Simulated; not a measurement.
Runs of the program on SiO2. The structure is trigonal, space group P3_221 (No. 154). The conventional cell has a = 4.917 Å, b = 4.917 Å, c = 5.432 Å, α = 90.00°, β = 90.00°, γ = 120.00°. Around Si (site symmetry 2) lie 4 O at 1.61 to 1.62 Å. O (site symmetry 1) is surrounded by 2 Si at 1.61 to 1.62 Å. The cell comes from a database or a generator and needn't be the stable form of this composition.

```tsv
task	level	cell	k mesh	cutoff (eV)	smearing	level	run kind	gap on the mesh (eV)	pressure (GPa)	relaxed volume (Å³/atom)	largest force (eV/Å)
relaxation of cell and atoms	BLYP+D4	relaxed	6 × 6 × 5	420	fermi-dirac 0.05 eV	-	-	5.98	0.0	12.34	-
relaxation of cell and atoms	LDA	relaxed	6 × 6 × 5	420	fermi-dirac 0.05 eV	-	-	5.82	0.0	(c)	-
band structure	r2SCAN	as given	6 × 6 × 6	500	fixed	r2scan	scf	6.60	0.1	-	0.03
relaxation of cell and atoms	PBE+D4	relaxed	6 × 6 × 5	420	fermi-dirac 0.05 eV	-	-	(b)	0.0	(a)	0.01
relaxation of cell and atoms	PBE	relaxed	6 × 6 × 5	420	fermi-dirac 0.05 eV	-	-	5.68	0.0	(d)	-
```

Alike in all rows: potentials or basis built-in PAW; no spin polarisation.

Task: Estimate the missing entries.

Result: (a) 12.60; (b) 5.84; (c) 12.24; (d) 13.36.

Caveats: odd divisions of the mesh miss points on the zone boundary, where band edges often lie, so the gap on the mesh can be too wide (some runs); the plane-wave basis is chosen anew once the cell has moved, so the energies of steps on either side of that aren't comparable (some runs); the PAW data sets come from PBE, with cores solved anew for the run's functional, which leaves a small shift of forces and pressure (some runs); the potentials were made for another functional, which shifts forces and pressure (some runs).

A k mesh can miss the band edges.

Not every run made on this cell is shown here.

Wall-clock times with 9 atoms in the input: r2SCAN band structure, 10 s on 2 threads; LDA cell relaxation, 18 s on 4 threads; PBE cell relaxation, 24 s on 4 threads; PBE+D4 cell relaxation, 41 s on 4 threads; BLYP+D4 cell relaxation, 80 s on 4 threads. They ran on various AMD EPYC and Intel Xeon processors. Launch command of the longest: `dft run input.yaml --threads 4 --pin off --max-ram 11264MiB --backend cpu --events-out ev --progress --plain --runs-dir out`. Each time covers all that its run computed. The hosts were shared with other jobs. The program was a development build.
